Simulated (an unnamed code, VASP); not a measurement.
# One calculation of GeSe, two programs

The input INCAR:

```
SYSTEM = GeSe
ALGO = Normal ; EDIFF = 1E-7
ENCUT = 520 ; GGA = PS
ISIF = 2 ; ISMEAR = 0
LASPH = .True. ; LCHARG = .True.
LELF = .True. ; LREAL = .False.
LVHAR = .True. ; LWAVE = .False.
NBANDS = 17 ; NELM = 60
PREC = Accurate ; SIGMA = 0.03
```

Contents of KPOINTS:

```
k-points
0
Gamma
  10 10 10
  0 0 0
```

The input POSCAR:

```
GeSe
1.0
    0.0000000000      2.8084536552      2.8084536552
    2.8084536552      0.0000000000      2.8084536552
    2.8084536552      2.8084536552      0.0000000000
Ge Se
1 1
Direct
    0.0000000000      0.0000000000      0.0000000000
    0.5000000000      0.5000000000      0.5000000000
```

Input for the unnamed code:

```yaml
crystal:
  lattice:
    - [0.0, 2.8084536552, 2.8084536552]
    - [2.8084536552, 0.0, 2.8084536552]
    - [2.8084536552, 2.8084536552, 0.0]
  atoms:
    - { symbol: Ge, position: [0.0, 0.0, 0.0] }
    - { symbol: Se, position: [0.5, 0.5, 0.5] }
basis:
  ecutwfc: 420
kpoints:
  mp_grid: { grid: [10, 10, 10] }
hamiltonian:
  xc: pbesol
scf:
  occupations: { method: gaussian, width: 0.03 }
output:
  forces: true
  stress: true
  eigenvalues: true
```

Measurements of this composition are mostly on another form, of space group No. 62.

Alike in both runs: task single point; functional PBEsol; k mesh 10 × 10 × 10; occupations gaussian, width 0.03 eV; no spin polarisation.

|  | VASP | unnamed code |
| --- | --- | --- |
| version | VASP 6.6.1 | unnamed code |
| potentials or method | VASP PAW PBE potentials, release 64 (Ge_d, Se) | scalar-relativistic, plane waves, PAW |
| plane-wave cutoff (eV) | 520 | 420 |
| valence electrons in the cell | 20 | 30 |

```tsv
	VASP	unnamed code	unnamed code less VASP
gap on the k mesh at the Fermi level (eV)	0.20	0.20	-0.003
least direct gap on the mesh (eV)	0.20	0.20	-0.003
pressure (GPa)	-1.9	-1.9	-0.03
```

With one functional, cell and mesh, what is left measures potentials, basis and numerics. The two sets of potentials don't hold the same shells in valence.

Caveats: the PAW data sets were made with another functional, which shifts forces and pressure a little (VASP). A k mesh can miss the band edges.

Run times:

|  | unnamed code | VASP |
| --- | --- | --- |
| wall time | 2.6 s | not given |
| run on | 1 thread | 1 core |
| processor | not recorded | Intel Xeon Platinum 8375C (Ice Lake) |
| launch command | `dft run input.yaml --threads 1 --pin off --max-ram 1228MiB --backend cpu --events-out ev --progress --plain --runs-dir out` | `mpirun -np 1 vasp_std > vasp.out` |

Each time is that of a single run on a shared host, so it is rough. A time includes anything else that the run computed. The unnamed code was a development build.
